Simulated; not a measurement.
Input of a run:

Contents of input.yaml:

```yaml
crystal:
  lattice:
    - [4.1521, 0.0, 0.0]
    - [-2.07605, 3.5958240791, 0.0]
    - [0.0, 0.0, 5.6719]
  atoms:
    - { symbol: Te, position: [0.6666666667, 0.3333333333, 0.75] }
    - { symbol: Te, position: [0.3333333333, 0.6666666667, 0.25] }
    - { symbol: Pd, position: [0.0, 0.0, 0.5] }
    - { symbol: Pd, position: [0.0, 0.0, 0.0] }
hamiltonian:
  xc: pbesol
  pseudopotentials: { kind: paw_fr }
magnetization:
  noncollinear: true
  spin_orbit: true
kpoints:
  mp_grid: { grid: [5, 5, 4] }
  band_path:
    path:
      - [[0.0, 0.0, 0.0], [0.5, 0.0, 0.0], [0.3333333333, 0.3333333333, 0.0], [0.0, 0.0, 0.0], [0.0, 0.0, 0.5], [0.5, 0.0, 0.5], [0.3333333333, 0.3333333333, 0.5], [0.0, 0.0, 0.5]]
      - [[0.5, 0.0, 0.5], [0.5, 0.0, 0.0]]
      - [[0.3333333333, 0.3333333333, 0.0], [0.3333333333, 0.3333333333, 0.5]]
    npoints: 14
scf:
  occupations: { method: fermi_dirac, width: 0.05 }
  n_extra_bands: 10
output:
  forces: true
  stress: true
  eigenvalues: true
  fatbands: true
```

Potentials or basis: built-in PAW.

Command:

```sh
$ dft run input.yaml --threads 2 --pin off --max-ram 5632MiB --backend cpu --events-out ev --progress --plain --runs-dir out
```

Problem. What does it give for the pressure?

Solution. -0.9 GPa.

Problem. What does it give for the band gap on the k mesh?

Solution. None (metal or under the smearing width).

Stress tensor (GPa, compression positive):
```
-0.60  0.00  0.00
 0.00 -0.60  0.00
 0.00  0.00 -1.46
```

Caveat: the PAW data sets come from PBE, with cores solved anew for the run's functional, which leaves a small shift of forces and pressure.

The PBEsol band structure with spin-orbit coupling behind this (4 atoms in its input) took 35 s of wall time on 2 threads of AMD EPYC 9R45 (Zen 5), with a peak memory of 1.1 GiB. The host was shared, so the time is rough. The program was a development build.
